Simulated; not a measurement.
## LiO: the effect of functional

The system is LiO.

```xyz
2
Lattice="2.6171 0.0000 0.0000 0.0000 2.6171 0.0000 0.0000 0.0000 2.0884" Properties=species:S:1:pos:R:3 pbc="T T T"
O     1.3085    1.3085    1.0442
Li    0.0000    0.0000    0.0000
```

The cell comes from a database or a generator and needn't be the stable form of this composition.

The cell isn't the ideal one: volume scaled by 0.94.

Alike in all runs:

* Program: an electronic-structure code
* Task: single point
* Potentials or basis: all-electron LAPW, scalar-relativistic
* Basis error allowed: 0.001 eV/atom
* k mesh: 10 × 10 × 12
* Occupations: fermi-dirac, width 0.05 eV
* Spin: no spin polarisation

| functional | cutoff | pressure (GPa) |
| --- | --- | --- |
| LDA | 311 eV (chosen from the basis error) | ? |
| PBEsol | 312 eV (chosen from the basis error) | 0.0 |
| r2SCAN | 312 eV (chosen from the basis error) | 0.2 |

Task: What does the run with functional LDA give?

Result: Pressure -5.7 GPa.

Caveats: an odd number of electrons without spin polarisation forces a metal; a magnetic or distorted state may lie lower.

Wall-clock times with 2 atoms in the input: PBEsol single point, 48 s; LDA single point, 57 s; r2SCAN single point, 64 s. They ran on one thread of Intel Xeon at 2.5 GHz (Skylake/Cascade Lake). This isn't a like-for-like benchmark. The hosts were shared, so the times are rough. The program was a development build.
